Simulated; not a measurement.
## Ti: the effect of functional

The system is Ti.

```
Ti
1.0
    -1.64100    1.64100    1.64100
     1.64100   -1.64100    1.64100
     1.64100    1.64100   -1.64100
Ti
1
Direct
  0.00000 0.00000 0.00000
```

This isn't the form of Ti at room conditions, which is hcp.

Alike in all runs:

- Program: an electronic-structure code
- Task: band structure
- Potentials or basis: all-electron LAPW, scalar-relativistic
- Cutoff: 227 eV (chosen from the basis error)
- Basis error allowed: 0.001 eV/atom
- k mesh: 11 × 11 × 11
- Occupations: fermi-dirac, width 0.05 eV
- Spin: no spin polarisation

| functional | pressure (GPa) |
| --- | --- |
| PBEsol | -6.8 |
| LDA | -10.9 |
| r2SCAN | ? |

Question: What does the run with functional r2SCAN give?

Answer: Pressure -2.8 GPa.

Cost: 3 timed runs behind this took 1.9 to 2.6 s of wall time each, on one thread of Intel Xeon 6975P-C (Granite Rapids). The hosts were shared, and the program was a development build.
